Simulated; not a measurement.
Compressing NbP2: a fit and a missing row

NbP2, C2/m, a = 8.872 Å, b = 3.294 Å, c = 7.558 Å, β = 119.1°. The structure is a Materials Project entry; whether it is the stable form wasn't checked. The program: r2SCAN, PAW, 500 eV, Γ-centred 12×12×6 mesh on 6 atoms, Gaussian smearing 0.10 eV; no spin polarisation. Shape and atoms are relaxed at each volume; pressure is positive in compression.

```tsv
V (Å³/atom)	P (GPa)
15.126	11.12
15.609	?
16.092	0.00
16.575	-4.40
17.057	-8.17
```

Problem. Take V0 = 16.092 Å³/atom, fit the third-order Birch–Murnaghan form to the other rows, and predict the missing pressure.

Solution. With the Eulerian strain f = ½[(V0/V)^(2/3) − 1] and y = P/[3f(1 + 2f)^(5/2)], the form is the line y = B0 + 1.5 B0 (B0′ − 4) f. Rows (f, y): 0.02107, 158.7; -0.00976, 157.9; -0.01904, 157.6. Means f = -0.002577, y = 158.07; Σ(Δf)² = 0.0008818, ΣΔfΔy = 0.02386; the slope is their ratio. y = 158.1 + 27.05 f GPa, so B0 = 158.1 GPa and B0′ = 4 + 2 × (27.05)/(3 × 158.1) = 4.11. At V = 15.609, f = 0.01026, y = 158.38 and P = 5.13 GPa. The run gave 5.14 GPa, so the fit is 0.01 GPa too low, a small miss on the scale of the series.

Wall time of the runs with 6 atoms in the input, where recorded: r2SCAN cell relaxation, 3.5 min; r2SCAN fixed-volume relaxation (3 runs), 3 to 4 min each. They ran on one thread of Intel Xeon 6975P-C (Granite Rapids). This isn't a like-for-like benchmark. The hosts were shared, so the times are rough. The program was a development build.
